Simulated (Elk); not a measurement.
**Doping BiTe through the nuclear charge of Bi**

Fractional nuclear charges stand for the mean of neighbouring elements (the virtual-crystal approximation); no such atom exists.

The cell is held:

```
cell (Å)
  0.0000 3.2350 3.2350
  3.2350 0.0000 3.2350
  3.2350 3.2350 0.0000
atom  nuclear charge  fractional position
  1  83.00  0.0000 0.0000 0.0000
  2  52.00  0.5000 0.5000 0.5000
```

The cell is entry 9008604 of the Crystallography Open Database, unrelaxed.

Level of theory: DFT with PBEsol, scalar-relativistic, in Elk 11.2.3 (with local patches); a Γ-centred 9×9×9 k mesh, Fermi–Dirac smearing of 0.054 eV, R·Kmax = 7.5, lmax = 8, sphere radii Bi 3.01, Te 2.79 bohr, no spin polarisation. all-electron APW+lo with Dirac cores.

Spin–orbit coupling is left out of the bands (the Dirac cores keep it), which matters for the heavy atoms. Elk's basis wasn't converged run by run.

Atom 1 changes charge, and the electrons follow. A fractional atom takes the basis of the next heavier element. The Te 4p3/2 level counts as depth below the Fermi level (valence top where gapped). N(EF) comes from the interpolated density of states, gaps from the mesh and a band path.

```csv
charges,gap (eV),"N(EF), interpolated DOS (states/eV/atom)","sphere electrons − Z, atom 1",interstitial electrons,Te 4p3/2 (eV)
82.60 (Pb–Bi),0.00,0.68,-1.433,3.010,106.80
82.90 (Pb–Bi),0.00,0.89,-1.443,3.047,106.77
83.00 (Bi),0.00,0.94,-1.444,?,106.77
host + -0.10 e on a uniform background,0.00,0.90,-1.486,3.020,106.72
```

Question: What belongs in the row "83.00 (Bi)", column "interstitial electrons"?

Answer: 3.058.

Question: Test the rigid-band picture on the row 82.90 (Pb–Bi).

Answer: It removes 0.10 electrons a cell. With a mean N(EF) of 1.84 states/eV a cell, rigid bands would move the Fermi level by -0.05 eV. The Te 4p3/2 level deepens by 0.00 eV. The two needn't agree, since the added charge also shifts the potential at the watched atom.

Cost: 4 timed runs behind this (inputs of 2 atoms) took 26 to 27 s of wall time each, on one thread of Arm Neoverse V1. Launch command: `OMP_NUM_THREADS=1 elk`. The machines were shared with other jobs, which can slow a run.
